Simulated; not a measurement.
Set up this calculation, as the native input.

```
Task                : relaxation of cell and atoms
Functional          : PBEsol
Potentials or basis : all-electron LAPW, scalar-relativistic
Basis error allowed : 0.001 eV/atom
k mesh              : 8 × 8 × 4
Occupations         : fermi-dirac, width 0.05 eV
Spin                : no spin polarisation
Target pressure     : 30 GPa
```

Bi:

```
Bi
1.0
     3.23838    0.00000    0.00000
     0.00000    3.22164    0.00000
    -0.08045    0.00000    6.44389
Bi
2
Cartesian
  1.7022 0.0000 4.8302
  1.4558 0.0000 1.6137
```

This isn't the form of Bi at room conditions, which is rhombohedral.

One way to write it, as run:

input.yaml

```yaml
crystal:
  lattice:
    - [3.238376246, 0.0, 0.0]
    - [0.0, 3.22164332, 0.0]
    - [-0.0804548793, 0.0, 6.4438887882]
  atoms:
    - { symbol: Bi, position: [0.54424725, 0.0, 0.74957789] }
    - { symbol: Bi, position: [0.45575275, 0.0, 0.25042211] }
kpoints:
  mp_grid: { grid: [8, 8, 4] }
scf:
  occupations: { method: fermi_dirac, width: 0.05 }
hamiltonian:
  xc: pbesol
  pseudopotentials: { kind: all_electron, lapw: { basis_error: 0.001 } }
output:
  forces: true
  stress: true
relax:
  f_tol: 0.005
  max_steps: 60
  cell: { p_target: 30 }
```

Potentials or basis: all-electron LAPW, scalar-relativistic.

Launch:

```sh
$ dft run input.yaml --threads 1 --pin off --max-ram 3072MiB --backend cpu --events-out ev --progress --plain --runs-dir out
```

It gave:

```yaml
Relaxed_volume: 24.19 Å³/atom
Relaxed_cell: a = 3.144 Å, b = 2.918 Å, c = 5.274 Å, α = 90.00°, β = 90.01°, γ = 90.00°
Space_group_after_relaxing_to_0.05_Å: Cmmm (No. 65)
Energy_change_on_relaxing_the_enthalpy_is_what_falls: +562.7 meV/atom
Ionic_steps: 14
Pressure_after_relaxing: 30.0 GPa
```

Caveat: the volume moved by over 15 %.

It took 5.3 min on 1 thread of Arm Neoverse V2 (shared host), peak memory 0.52 GiB.
